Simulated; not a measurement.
# TaGa3: properties at the relaxed cell

An exercise on one series of results from a longer session: the logs are not shown, and one member is left open.

Method: DFT PBE, scalar-relativistic, plane waves, PAW.

1 further run of the same task is left out (set aside as unsound or not needed).

### Starting point

It takes space group I4/mmm (No. 139, tetragonal). Conventional cell: a = 3.829 Å, b = 3.829 Å, c = 8.756 Å, α = 90.00°, β = 90.00°, γ = 90.00°. Around Ta (site symmetry 4/mmm) lie 12 Ga at 2.71 to 2.91 Å. Ga (site symmetry 4/mmm) is surrounded by 4 Ta at 2.71 Å and 8 Ga at 2.91 Å. Ga (site symmetry -4m2) has 8 Ga at 2.71 to 2.91 Å and 4 Ta at 2.91 Å as nearest neighbours.

Coordinates:

```xyz
4
Lattice="-1.9146 1.9146 4.3780 1.9146 -1.9146 4.3780 1.9146 1.9146 -4.3780" Properties=species:S:1:pos:R:3 pbc="T T T"
Ta    0.0000    0.0000    0.0000
Ga    0.0000    0.0000    4.3780
Ga    0.0000    1.9146    2.1890
Ga    1.9146    0.0000    2.1890
```

It is the result of an earlier relaxation at this level (volume 16.05 Å³/atom; gap on the mesh: none (metal)).

The first run:

Input file input.yaml:

```yaml
crystal:
  lattice:
    - [-1.9145957165, 1.9145957165, 4.3780309516]
    - [1.9145957165, -1.9145957165, 4.3780309516]
    - [1.9145957165, 1.9145957165, -4.3780309516]
  atoms:
    - { symbol: Ta, position: [0.0, 0.0, 0.0] }
    - { symbol: Ga, position: [0.5, 0.5, 0.0] }
    - { symbol: Ga, position: [0.75, 0.25, 0.5] }
    - { symbol: Ga, position: [0.25, 0.75, 0.5] }
basis:
  ecutwfc: 420
kpoints:
  mp_grid: { grid: [16, 16, 16] }
  band_path:
    path:
      - [[0.0, 0.0, 0.0], [0.0, 0.0, 0.5], [0.25, 0.25, 0.25], [0.0, 0.5, 0.0], [0.0, 0.0, 0.0], [0.5, 0.5, -0.5], [0.29781196, 0.70218804, -0.29781196]]
      - [[-0.29781196, 0.29781196, 0.29781196], [0.0, 0.0, 0.0]]
      - [[0.0, 0.0, 0.5], [-0.09562391, 0.09562391, 0.5]]
      - [[0.5, 0.5, -0.09562391], [0.5, 0.5, -0.5]]
    npoints: 14
hamiltonian:
  xc: pbe
scf:
  occupations: { method: gaussian, width: 0.1 }
  n_extra_bands: 10
output:
  forces: true
  stress: true
  eigenvalues: true
  populations: true
  dos: { projected: true, de: 0.02, nscf_kmesh: { grid: [24, 24, 24] } }
  bader: true
  write_density: true
  write_potential: true
  elf: true
  volumetric_format: npy
```

Launch:

```sh
dft run input.yaml --threads 1 --pin off --max-ram 2560MiB --backend cpu --events-out ev --progress --plain --runs-dir out
```

Among the steps run: Bands, states and charges; The cell as listed, for comparison; Point at V/V0 = 0.97; Volume × 1.03; The cell scaled to 0.94 of its volume; Volume × 1.06; Point at V/V0 = 0.91; Volume × 1.10; Point at V/V0 = 0.88.

One of the session's tables, all rows but one given; the rest of the session is left out.

It belongs to the step «Equation of state». 

| volume (Å³/atom) | energy above the lowest point (meV/atom) | pressure (GPa) |
| --- | --- | --- |
| 14.123 | 115.3 | 21.68 |
| 14.604 | ? | ? |
| 15.086 | 25.4 | 8.98 |
| 15.567 | 6.0 | 4.11 |
| 16.048 | 0.0 | 0.01 |
| 16.530 | 5.4 | -3.45 |
| 17.011 | 20.3 | -6.36 |
| 17.653 | 52.4 | -9.49 |

Estimate the missing values for volume (Å³/atom) = 14.604.

Worked estimate for «energy above the lowest point (meV/atom)». A straight line through the neighbours (14.123, 115.3) and (15.086, 25.4) gives 115.3 + (25.4 − 115.3) × (14.604 − 14.123) / (15.086 − 14.123) = 70.4; a parabola fitted to 3 rows on both sides gives 61.9.

The run gave: energy above the lowest point (meV/atom): 60.8; pressure (GPa): 14.78. In «energy above the lowest point (meV/atom)» the line misses by +9.6 and the parabola by +1.1.

Wall times with 4 atoms in the input, where recorded: PBE fixed-volume relaxation (7 runs), 34 to 70 s each; PBE single point (2 runs), 18 to 89 s each; PBE cell relaxation, 90 s. They ran on one thread of AMD EPYC 9R45 (Zen 5). This isn't a like-for-like benchmark. The hosts were shared with other jobs. The program was a development build.
